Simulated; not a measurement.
# CuO (Tenorite) (C2/c): further runs

One crystal, CuO (Tenorite), is run at these levels: revPBE+D3(BJ); tasks: single point, equation of state.

Everything below comes from runs of the program. Logs are shortened: lines on timing, memory, paths and dates and some standing lists are left out, and cuts for length are marked.

## Step 1: Starting point

It takes space group C2/c (No. 15, monoclinic). Conventional cell: a = 4.684 Å, b = 3.423 Å, c = 5.129 Å, α = 90.00°, β = 99.54°, γ = 90.00°. Cu (site symmetry -1) has 4 O at 1.95 to 1.96 Å as nearest neighbours. O (site symmetry 2) has 4 Cu at 1.95 to 1.96 Å as nearest neighbours.

## Step 2: Single point, revPBE+D3(BJ), 9.53 Å³/atom (volume scaled by 0.94)

Contents of input.yaml:

```yaml
crystal:
  lattice:
    - [2.2940437287, -1.6763657078, 0.0]
    - [2.2940437287, 1.6763657078, 0.0]
    - [-0.8326750593, 0.0, 4.9546185987]
  atoms:
    - { symbol: Cu, position: [0.5, 0.0, 0.5] }
    - { symbol: Cu, position: [0.0, 0.5, 0.0] }
    - { symbol: O, position: [0.4184, 0.5816, 0.75] }
    - { symbol: O, position: [0.5816, 0.4184, 0.25] }
hamiltonian:
  xc: revpbe
  pseudopotentials: { kind: paw }
  dispersion: d3bj
kpoints:
  mp_grid: { grid: [10, 10, 5] }
scf:
  occupations: { method: fermi_dirac, width: 0.05 }
output:
  forces: true
  stress: true
  eigenvalues: true
```

Potentials or basis: built-in PAW.

Run with:

```
$ dft run input.yaml --threads 2 --pin off --max-ram 5120MiB --backend cpu --events-out ev --progress --plain --runs-dir out
```

The log of the run:

```text
Warning: RAYON_NUM_THREADS=2 ignored (pool sized by the plan → 2); use --threads N
Engine: dft, x86_64-unknown-linux-gnu
Pseudopotentials: kind: paw
Pseudopotential: Cu, paw, valence charge 19, recommended cutoff 420 eV (normal), Cu.paw
Pseudopotential: O, paw, valence charge 6, recommended cutoff 420 eV (normal), O.paw
Functional definition: revPBE
  parameter kappa = 1.245
  parameter beta = 0.06672455060314922
  exchange = pbe_x(kappa = kappa, mu = beta*pi^2/3)
  correlation = pbe_c(beta = beta)
Crystal: 4 atoms, lattice volume = 38.108 Å³
Basis set: ecut = 420 eV, 759 PW (Γ), exchange–correlation on 40×40×72 points (8 copies of the dense FFT grid, shifted against one another)
Bands: 30, of which v1, the nominal top of the filled ones, is band 25 counted from 1 (24 counted from 0)
Symmetry: 4 space group operations
Space group: C2/c (ITA 15), of the structure as read, at distance tolerance 3.4e-5 Å
k-points: 141 of 500
Non-local potential: Cu, projectors of the file, l = 0: 3, l = 1: 2, l = 2: 3, l = 3: 1
Non-local potential: O, projectors of the file, l = 0: 2, l = 1: 2, l = 2: 1
PAW form: soft (Blöchl's): semilocal exchange-correlation on the pseudo side does not see the compensation charge
PAW frozen core: Cu, regenerated for the run's functional, and the local potential with it (the file was generated under x = pbe(κ = 0.804, μ = 0.2195149727645171), c = pbe(β = 0.06672455060314922))
PAW frozen core: O, regenerated for the run's functional, and the local potential with it (the file was generated under x = pbe(κ = 0.804, μ = 0.2195149727645171), c = pbe(β = 0.06672455060314922))
PAW one-centre angular grid: Cu, 590 points (default); XC on 64 Gauss nodes
PAW one-centre angular grid: O, 110 points (default); XC on 64 Gauss nodes
Initial density: superposition of atomic densities (neutral atoms: chi_scale 0, normalization atom), corrected by the library's trained network
Initial wavefunctions: pseudopotential atomic-orbital guess
Functional: x = revpbe(κ = 1.245, μ = 0.2195149727645171), c = pbe(β = 0.06672455060314922)
SCF iter   1: F=—  HF=-14394.339560 eV  |F-HF|=—  |Δ(HF+E_count)|=         —  Δρ=7.70e-3  dr2=9.01e-3  ethr=1.77e-3  ⟨swp⟩=5.8  Hψ=14667  notcnv=0
preconditioner: auto → Kerker (q_TF=auto, 2.855 Å⁻¹)  [metal: Δε(μ)=0.003 eV  Ē_g=11.812 eV  σ=0.050 eV  W_gap=0.01  n_scr=18 (ndim 8)  ℏωp=35.1 eV  f_vac=0.000  D(μ)=2.26/eV (n_scr^D=26)]
SCF iter   2: F=—  HF=-14394.337724 eV  |F-HF|=—  |Δ(HF+E_count)|=   1.84e-3  Δρ=2.80e-3  dr2=1.36e-3  ethr=1.80e-5  ⟨swp⟩=2.0  Hψ=8114  notcnv=0
SCF iter   3: F=—  HF=-14394.337474 eV  |F-HF|=—  |Δ(HF+E_count)|=   2.51e-4  Δρ=1.40e-3  dr2=4.90e-4  ethr=2.72e-6  ⟨swp⟩=2.1  Hψ=6461  notcnv=0
SCF iter   4: F=—  HF=-14394.337379 eV  |F-HF|=—  |Δ(HF+E_count)|=   9.47e-5  Δρ=3.62e-4  dr2=5.55e-5  ethr=9.81e-7  ⟨swp⟩=2.6  Hψ=6711  notcnv=0
SCF iter   5: F=—  HF=-14394.337387 eV  |F-HF|=—  |Δ(HF+E_count)|=   8.13e-6  Δρ=1.25e-4  dr2=4.60e-6  ethr=1.11e-7  ⟨swp⟩=2.3  Hψ=6570  notcnv=0
SCF iter   6: F=—  HF=-14394.337389 eV  |F-HF|=—  |Δ(HF+E_count)|=   1.36e-6  Δρ=2.44e-5  dr2=1.90e-7  ethr=9.20e-9  ⟨swp⟩=2.2  Hψ=6375  notcnv=0
SCF iter   7: F=-14394.337389 eV  HF=-14394.337389 eV  |F-HF|=1.40e-8  |Δ(HF+E_count)|=   2.09e-7  Δρ=1.30e-5  dr2=5.78e-8  ethr=2.00e-10  ⟨swp⟩=4.1  Hψ=15612  notcnv=0
SCF 1 converged in 7 iterations: F = -14394.337389 eV  dr2 = 5.78e-8
SCF converged after 7 iterations
Free energy (F): -14394.337389 eV
Harris-Foulkes:  -14394.337389 eV  (|F-HF|=1.40e-8)
Internal energy: -14394.318939 eV  (E = F + TS)
E sigma→0 (E₀):  -14394.328164 eV
Entropy (-TS):   -0.018450 eV (-4.612 meV/atom)
Fermi energy:    13.672054 eV
--- Per-component energies (eV) ---
  E_band       = -799.319993
  E_kinetic    = 947.681584
  E_local      = -9435.269383  (includes V_loc(G=0)·N_el)
  E_nonlocal   = 877.720485
  E_hartree    = 4098.413183
  E_xc         = -326.093134
  E_vxc        = -418.176464  (∫ρ·V_xc dr)
  E_paw        = -3649.027842  (= ΣΔE_a)
  E_vpaw       = -968.088748  (= ΣTr[D̂ρ^β])
  E_aug_tail   = 0.005373  (compensation charges beyond the density's cutoff)
  E_ewald      = -6905.291809
  E_disp       = -2.366543  (pairwise vdW)
  E_core_change = -0.090853  (= ΣΔE_core)
  E_smearing   = -0.018450  (= −TS)
  E_closure    = 0.000000  (closes the sum)
  Σ components = -14394.337389   (vs F -14394.337389, Δ=0.00e0)
--- Forces (eV/Å), atoms counted from 1 ---
  atom   1  Cu     0.00000000     0.00000000     0.00000000
  atom   2  Cu     0.00000000     0.00000000     0.00000000
  atom   3  O      0.00000000     0.00147143     0.00000000
  atom   4  O      0.00000000    -0.00147143     0.00000000
  max |Σ_I F_I| component: 9.47e-30 eV/Å
--- Stress (GPa, compression-positive) ---
       13.665115       0.000000      -3.308242
        0.000000      11.102839       0.000000
       -3.308241       0.000000      15.257997
  P = ⅓ Tr σ = 13.3420 GPa (133.420 kbar)
--- Band table (eV; the first three rows and the last of 141) ---
  k-point 0: bands = ["-99.2433", "-99.2424", "-56.7257", "-56.7254", "-56.6929", "-56.6812", "-56.2790", "-56.2783", "-7.0033", "-5.5020", "4.8205", "7.5878", "8.0030", "10.0263", "10.1917", "10.2229", "10.2882", "10.4053", "10.6850", "10.7998", "11.0566", "11.2458", "11.3121", "11.8649", "13.8738", "14.6701", "15.6060", "19.7655", "22.2170", "27.3243"]
  k-point 1: bands = ["-99.2432", "-99.2424", "-56.7256", "-56.7254", "-56.6918", "-56.6824", "-56.2789", "-56.2784", "-6.8840", "-5.6776", "5.2334", "7.6766", "8.0385", "9.3776", "9.6537", "9.7014", "10.4230", "10.6128", "10.9054", "10.9353", "11.1626", "11.3719", "11.5707", "11.7475", "13.8300", "14.4999", "16.1394", "19.2891", "22.9909", "27.3545"]
  k-point 2: bands = ["-99.2430", "-99.2427", "-56.7255", "-56.7254", "-56.6890", "-56.6854", "-56.2788", "-56.2785", "-6.5526", "-6.0966", "6.3387", "7.8147", "7.9005", "8.1060", "9.2347", "9.2928", "10.5907", "10.6898", "10.9968", "11.0879", "11.1375", "11.3858", "11.8538", "11.9794", "13.7950", "14.0941", "17.2478", "18.3603", "24.6699", "26.5980"]
  k-point 140: bands = ["-99.2410", "-99.2408", "-56.7433", "-56.7416", "-56.6875", "-56.6851", "-56.2902", "-56.2890", "-5.4288", "-5.3158", "6.2224", "6.7690", "7.4675", "7.5830", "7.9947", "8.3959", "10.5313", "10.8575", "11.2074", "11.2305", "11.7515", "11.7742", "12.2021", "12.3140", "12.9591", "13.6452", "18.2299", "19.4812", "22.6792", "23.4709"]
```

It took 13 s on 2 threads of Intel Xeon at 2.50GHz (Skylake/Cascade Lake), shared host; peak memory 0.42 GiB.

What came out:

| Property | Result |
| --- | --- |
| Free energy | -14394.3374 eV |
| Pressure | 13.3 GPa |
| Band gap on the k mesh | none (metal or under the smearing width) |

Caveat: the pressure holds a Pulay correction of +0.7 GPa for the finite cutoff; the run has no spin polarisation; semilocal functionals often make such compounds metallic where correlation or magnetic order opens a gap, which also shifts bond lengths; pairwise dispersion overbinds metals, which lowers pressure and volume; the PAW data sets come from PBE, with cores solved anew for the run's functional, which leaves a small shift of forces and pressure.

## Step 3: Single point, revPBE+D3(BJ), 9.73 Å³/atom (volume scaled by 0.96)

Changes to input.yaml since step 2:

```diff
@@ -2,5 +2,5 @@
   lattice:
-    - [2.2940437287, -1.6763657078, 0.0]
-    - [2.2940437287, 1.6763657078, 0.0]
-    - [-0.8326750593, 0.0, 4.9546185987]
+    - [2.3101994985, -1.6881714891, 0.0]
+    - [2.3101994985, 1.6881714891, 0.0]
+    - [-0.8385391614, 0.0, 4.9895114286]
   atoms:
```

Potentials or basis: built-in PAW.

Run with:

```
$ dft run input.yaml --threads 2 --pin off --max-ram 5120MiB --backend cpu --events-out ev --progress --plain --runs-dir out
```

Wall time 12 s (2 threads of Intel Xeon at 2.50GHz (Skylake/Cascade Lake), shared host); peak memory 0.43 GiB.

The run converged. Its results:

```
Free energy            : -14394.3930 eV
Pressure               : 8.7 GPa
Largest force          : 0.077 eV/Å
Band gap on the k mesh : none (metal or under the smearing width)
```

Caveat: the pressure holds a Pulay correction of +0.7 GPa for the finite cutoff; the run has no spin polarisation; semilocal functionals often make such compounds metallic where correlation or magnetic order opens a gap, which also shifts bond lengths; pairwise dispersion overbinds metals, which lowers pressure and volume; the PAW data sets come from PBE, with cores solved anew for the run's functional, which leaves a small shift of forces and pressure.

## Step 4: Single point, revPBE+D3(BJ), 9.93 Å³/atom (volume scaled by 0.98)

Changes to input.yaml since step 3:

```diff
@@ -2,5 +2,5 @@
   lattice:
-    - [2.3101994985, -1.6881714891, 0.0]
-    - [2.3101994985, 1.6881714891, 0.0]
-    - [-0.8385391614, 0.0, 4.9895114286]
+    - [2.3261324123, -1.699814419, 0.0]
+    - [2.3261324123, 1.699814419, 0.0]
+    - [-0.8443223728, 0.0, 5.0239229397]
   atoms:
@@ -22 +22,5 @@
   eigenvalues: true
+  write_density: true
+  write_potential: true
+  elf: true
+  volumetric_format: npy
```

Run with:

```
$ dft run input.yaml --threads 2 --pin off --max-ram 5120MiB --backend cpu --events-out ev --progress --plain --runs-dir out
```

It took 14 s on 2 threads of Intel Xeon at 2.50GHz (Skylake/Cascade Lake), shared host; peak memory 0.43 GiB.

The run converged. Its results:

| Quantity | Value |
| --- | --- |
| Free energy | -14394.4264 eV |
| Pressure | 4.6 GPa |
| Largest force | 0.148 eV/Å |
| Band gap on the k mesh | none (metal or under the smearing width) |

Caveat: the pressure holds a Pulay correction of +0.7 GPa for the finite cutoff; the run has no spin polarisation; semilocal functionals often make such compounds metallic where correlation or magnetic order opens a gap, which also shifts bond lengths; pairwise dispersion overbinds metals, which lowers pressure and volume; the PAW data sets come from PBE, with cores solved anew for the run's functional, which leaves a small shift of forces and pressure.

## Step 5: Single point, revPBE+D3(BJ), 10.13 Å³/atom

Changes to input.yaml since step 4:

```diff
@@ -2,5 +2,5 @@
   lattice:
-    - [2.3261324123, -1.699814419, 0.0]
-    - [2.3261324123, 1.699814419, 0.0]
-    - [-0.8443223728, 0.0, 5.0239229397]
+    - [2.34185, -1.7113, 0.0]
+    - [2.34185, 1.7113, 0.0]
+    - [-0.8500274268, 0.0, 5.0578693947]
   atoms:
```

Run with:

```
$ dft run input.yaml --threads 2 --pin off --max-ram 5120MiB --backend cpu --events-out ev --progress --plain --runs-dir out
```

Wall time 16 s (2 threads of Intel Xeon at 2.50GHz (Skylake/Cascade Lake), shared host); peak memory 0.43 GiB.

The run converged. Its results:

* Free energy: -14394.4401 eV
* Pressure: 0.9 GPa
* Largest force: 0.214 eV/Å
* Band gap on the k mesh: none (metal or under the smearing width)

Caveat: the pressure holds a Pulay correction of +0.7 GPa for the finite cutoff; the run has no spin polarisation; semilocal functionals often make such compounds metallic where correlation or magnetic order opens a gap, which also shifts bond lengths; pairwise dispersion overbinds metals, which lowers pressure and volume; the PAW data sets come from PBE, with cores solved anew for the run's functional, which leaves a small shift of forces and pressure.

## Step 6: Single point, revPBE+D3(BJ), 10.34 Å³/atom (volume scaled by 1.02)

Changes to input.yaml since step 5:

```diff
@@ -2,5 +2,5 @@
   lattice:
-    - [2.34185, -1.7113, 0.0]
-    - [2.34185, 1.7113, 0.0]
-    - [-0.8500274268, 0.0, 5.0578693947]
+    - [2.3573593924, -1.7226334429, 0.0]
+    - [2.3573593924, 1.7226334429, 0.0]
+    - [-0.8556569116, 0.0, 5.0913661947]
   atoms:
```

Potentials or basis: built-in PAW.

Run with:

```
$ dft run input.yaml --threads 2 --pin off --max-ram 5120MiB --backend cpu --events-out ev --progress --plain --runs-dir out
```

It took 18 s on 2 threads of Intel Xeon at 2.50GHz (Skylake/Cascade Lake), shared host; peak memory 0.44 GiB.

The run converged. Its results:

| Item | Value |
| --- | --- |
| Free energy | -14394.4362 eV |
| Pressure | -2.4 GPa |
| Largest force | 0.274 eV/Å |
| Band gap on the k mesh | none (metal or under the smearing width) |

Caveat: the pressure holds a Pulay correction of +0.7 GPa for the finite cutoff; the run has no spin polarisation; semilocal functionals often make such compounds metallic where correlation or magnetic order opens a gap, which also shifts bond lengths; pairwise dispersion overbinds metals, which lowers pressure and volume; the PAW data sets come from PBE, with cores solved anew for the run's functional, which leaves a small shift of forces and pressure.

## Step 7: Single point, revPBE+D3(BJ), 10.54 Å³/atom (volume scaled by 1.04)

Changes to input.yaml since step 6:

```diff
@@ -2,5 +2,5 @@
   lattice:
-    - [2.3573593924, -1.7226334429, 0.0]
-    - [2.3573593924, 1.7226334429, 0.0]
-    - [-0.8556569116, 0.0, 5.0913661947]
+    - [2.3726673498, -1.7338196878, 0.0]
+    - [2.3726673498, 1.7338196878, 0.0]
+    - [-0.861213281, 0.0, 5.1244279405]
   atoms:
```

Run with:

```
$ dft run input.yaml --threads 2 --pin off --max-ram 5120MiB --backend cpu --events-out ev --progress --plain --runs-dir out
```

Wall time 16 s (2 threads of Intel Xeon at 2.50GHz (Skylake/Cascade Lake), shared host); peak memory 0.44 GiB.

Results (log left out):

* Free energy: -14394.4164 eV
* Pressure: -5.3 GPa
* Largest force: 0.330 eV/Å
* Band gap on the k mesh: none (metal or under the smearing width)

Caveat: the pressure holds a Pulay correction of +0.7 GPa for the finite cutoff; the run has no spin polarisation; semilocal functionals often make such compounds metallic where correlation or magnetic order opens a gap, which also shifts bond lengths; pairwise dispersion overbinds metals, which lowers pressure and volume; the PAW data sets come from PBE, with cores solved anew for the run's functional, which leaves a small shift of forces and pressure.

## Step 8: Single point, revPBE+D3(BJ), 10.74 Å³/atom (volume scaled by 1.06)

Changes to input.yaml since step 7:

```diff
@@ -2,5 +2,5 @@
   lattice:
-    - [2.3726673498, -1.7338196878, 0.0]
-    - [2.3726673498, 1.7338196878, 0.0]
-    - [-0.861213281, 0.0, 5.1244279405]
+    - [2.3877802882, -1.744863423, 0.0]
+    - [2.3877802882, 1.744863423, 0.0]
+    - [-0.8666988638, 0.0, 5.157068489]
   atoms:
```

Run with:

```
$ dft run input.yaml --threads 2 --pin off --max-ram 5120MiB --backend cpu --events-out ev --progress --plain --runs-dir out
```

It took 15 s on 2 threads of Intel Xeon at 2.50GHz (Skylake/Cascade Lake), shared host; peak memory 0.45 GiB.

It converged, with:

```yaml
Free_energy: -14394.3827 eV
Pressure: -8.0 GPa
Largest_force: 0.380 eV/Å
Band_gap_on_the_k_mesh: none (metal or under the smearing width)
```

Caveat: the pressure holds a Pulay correction of +0.6 GPa for the finite cutoff; the run has no spin polarisation; semilocal functionals often make such compounds metallic where correlation or magnetic order opens a gap, which also shifts bond lengths; pairwise dispersion overbinds metals, which lowers pressure and volume; the PAW data sets come from PBE, with cores solved anew for the run's functional, which leaves a small shift of forces and pressure.

## Step 9: Equation of state, revPBE+D3(BJ)

Potentials or basis: built-in PAW.

No new run: the results of the series are fitted here.

What came out:

```yaml
Equilibrium_volume: 10.19 Å³/atom
Bulk_modulus_at_fixed_shape_and_positions: 170 GPa
Pressure_derivative_of_the_bulk_modulus: 4.7
```

Energy against volume, from the lowest point:
| volume (Å³/atom) | energy (meV/atom) |
| --- | --- |
| 9.527 | 25.68 |
| 9.730 | 11.77 |
| 9.932 | 3.42 |
| 10.135 | 0.00 |
| 10.338 | 0.99 |
| 10.540 | 5.92 |
| 10.743 | 14.35 |

Caveat: the potentials were made for another functional, which shifts forces and pressure; the cell was scaled at fixed shape and fractional positions, which overstates the stiffness of a crystal with free parameters, most of all of layers and chains; the run has no spin polarisation.
